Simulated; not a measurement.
The system is LuNiC2.

```
Lu Ni C
1.0
     3.44770    0.00000    0.00000
     0.00000    2.22836    2.95700
     0.00000   -2.22836    2.95700
Lu Ni C
1 1 2
Direct
  0.00000 0.99823 0.99823
  0.50000 0.38891 0.38891
  0.50000 0.54479 0.85307
  0.50000 0.85307 0.54479
```

The cell is a database's computed one.

Base run:

```yaml
Program: an electronic-structure code
Functional: LDA
Potentials_or_basis: built-in PAW
Cutoff: 420 eV
Density_cutoff: 1680 eV
k_mesh: 8 × 8 × 8
Occupations: fermi-dirac, width 0.05 eV
Spin: collinear spin, ferromagnetic start
Starting_moments: "[0.0, 1.0, 0.0, 0.0] μB"
```

Its results: band gap on the k mesh none (metal or under the smearing width); pressure -8.0 GPa; net moment 0.00 μB per cell; largest force 0.108 eV/Å.

Q: The run is repeated on the same cell with these changes: functional from LDA to PBEsol. What comes out?

A: Band gap on the k mesh none (metal or under the smearing width); pressure -2.3 GPa; net moment 0.00 μB per cell; largest force 0.153 eV/Å.

PBEsol binds less tightly than LDA, so the same cell stands under more pressure.

Caveats: spin-orbit coupling is left out, which moves the levels of the heavy elements; the PAW data sets come from PBE, with cores solved anew for the run's functional, which leaves a small shift of forces and pressure.

Not every run made on this cell is shown here.

Wall-clock times with 4 atoms in the input: PBEsol band structure, 34 s on 2 threads of Intel Xeon Platinum 8488C (Sapphire Rapids); LDA band structure, 60 s on 2 threads of Arm Neoverse V1. The times give a sense of scale, and aren't a controlled comparison. The hosts were shared, and the program was a development build.
